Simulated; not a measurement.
**Gd vacancy in GdAlGa, calculated**

Computed with a plane-wave PAW code (scalar-relativistic, PAW set soft_2): r2SCAN, collinear spin, 500 eV cutoff, k-mesh 3×3×3.

The relaxed host crystal (no gap at this level of theory):

```xyz
3
Lattice="4.2592 0.0000 0.0000 -2.1296 3.6886 0.0000 0.0000 0.0000 4.1791" Properties=species:S:1:pos:R:3 pbc="T T T"
Al    0.0000    0.0000    2.0896
Ga    0.0000    2.4590    2.0896
Gd    2.1296    1.2295    0.0000
```

Supercell of 24 atoms, rows of the matrix [[0,0,2],[2,2,0],[-2,0,0]] times the cell vectors; Gd vacancy at (0.667, 0.333, 0.000) in fractions of the cell above. Atoms are relaxed at the host's cell, from a start shaken by 0.03 Å near the defect. The cell loses 1 of its 8 Gd, so this is a heavily defective crystal.

Distances from the empty Gd site (Å), by shell of the perfect crystal:

```
shell  perfect crystal  relaxed, charge 0
 2 Al             3.23               2.96
 4 Ga             3.23               3.40
 4 Al             3.23               2.96
 2 Ga             3.23               3.40
```

| charge | moment of the cell (μB) | gap of the cell on the mesh (eV) |
| --- | --- | --- |
| 0 | 53.04 | 0.00 |

At charge 0 the unpaired electrons sit on atoms with moments (μB): 7 Gd of 7.19 to 7.23.

No formation energy is given, since most atoms moved, so the host may distort by itself.

Relaxed cell at charge 0:

```
GdAlGa V_Gd charge 0
1.0
     0.0000    0.0000    8.3582
     4.2592    7.3771    0.0000
    -8.5184    0.0000    0.0000
Al Ga Gd
8 8 7
Direct
  0.2108 0.0053 0.0109
  0.7891 0.0053 0.0109
  0.2108 0.0053 0.4944
  0.7891 0.0053 0.4944
  0.2511 0.4998 0.9999
  0.7487 0.4999 0.9999
  0.2108 0.4889 0.4945
  0.7891 0.4888 0.4944
  0.2784 0.3342 0.6687
  0.7215 0.3342 0.6687
  0.2784 0.3342 0.1656
  0.7215 0.3342 0.1656
  0.2490 0.8332 0.6666
  0.7508 0.8332 0.6666
  0.2784 0.8311 0.1655
  0.7215 0.8311 0.1656
  0.4999 0.1665 0.3333
  0.0000 0.1797 0.8399
  0.4999 0.1505 0.8253
  0.9999 0.6599 0.3201
  0.4999 0.6745 0.3492
  0.9999 0.6599 0.8399
  0.4999 0.6745 0.8253
```

Caveats: Gd without a U keeps its half-filled shell, but its 4f levels lie too near the Fermi level; open f or d shells may hold a state above the lowest; most atoms moved far, the host may distort by itself; small supercell, so energies and levels can be off by tenths of an eV; one random start near the defect, so other minima are possible.

Wall time of the runs, where recorded: r2SCAN single point (24 atoms), 1.7 min; r2SCAN cell relaxation (3 atoms), 2 min; r2SCAN relaxation (23 atoms), 24 min. They ran on 8 threads of Arm Neoverse V2. Launch command: `dft run input.yaml --threads 8 --pin off --max-ram 14336MiB --backend cpu --events-out ev --progress --plain --runs-dir out`. Each time covers all that its run computed. The machines were shared, so the times are rough. The program was a development build.
